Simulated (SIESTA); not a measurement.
NiH2O2 under changes of volume

One of the cells (7.800 Å³/atom); the others are scaled copies at fixed shape and fractional positions:

```
CELL_PARAMETERS angstrom
3.12680 0.00000 0.00000
-1.56340 2.70789 0.00000
0.00000 0.00000 4.60600
ATOMIC_POSITIONS crystal
Ni 0.00000 0.00000 0.00000
O 0.66667 0.33333 0.78470
O 0.33333 0.66667 0.21530
H 0.66667 0.33333 0.54630
H 0.33333 0.66667 0.45370
```

* Program: SIESTA 5.4.2
* Functional: PBEsol
* Potentials or basis: PseudoDojo 0.4 standard (PBEsol files)
* Basis: DZP (energy shift 0.003 Ry; two zetas on semicore shells)
* Grid cutoff: 800 Ry
* Energy shift: 0.003 Ry
* k mesh: 8 × 8 × 4
* Occupations: fermi-dirac, width 0.05 eV
* Spin: collinear spin, ferromagnetic start
* Starting moments: [1.0, 0.0, 0.0, 0.0, 0.0] μB

```tsv
volume (Å³/atom)	energy over the lowest point (meV/atom)	pressure (GPa)	gap on the mesh (eV)	largest force (eV/Å)
7.332	0.00	-3.6	0.77	3.192
7.488	5.13	-6.9	0.79	3.169
7.644	?	?	?	?
7.800	23.79	-12.1	0.82	3.147
7.956	36.67	-14.4	0.83	3.136
8.112	51.74	-16.5	0.84	3.239
8.268	68.62	-18.2	0.85	3.354
```

Question: What does the run at 7.644 Å³/atom give?

Answer: Energy over the lowest point 13.22 meV/atom; pressure -9.6 GPa; gap on the mesh 0.81 eV; largest force 3.155 eV/Å.

Worked out: A Birch-Murnaghan fit of order 3 (a polynomial in V^(-2/3)) to the other rows has its minimum at 7.17 Å³/atom, just outside them, with B0 = V·E''(V) = 169 GPa and B' = 4.0 at fixed shape and positions, which overstates the stiffness. It gives 13.16 meV/atom at 7.644 Å³/atom, against the run's 13.22, and -dE/dV = -9.6 GPa, against -9.6. A straight line through the other rows of the gap, of slope 0.658 eV per unit of ln V, gives 0.80 eV, against the run's 0.81.

Energies are extrapolated to zero smearing.

Caveats: short orbitals over semicore shells can move pressures by several GPa; the basis of atomic orbitals isn't converged, which shifts pressures, moduli and gaps; a cell with one magnetic atom can't hold antiferromagnetic order, which such compounds often take; forces of over 1 eV/Å show positions far from the minimum, so gaps and moduli don't describe the material at rest.

A mesh can miss the band edges.

Run times: 7 timed runs behind this (PBEsol single point; inputs of 5 atoms) needed 66 to 84 s of wall time each (median 72 s), on one thread of Intel Xeon 6975P-C (Granite Rapids). Launch command of the longest: `siesta NiH2O2.fdf > NiH2O2.out 2>&1`. The hosts were shared with other jobs.
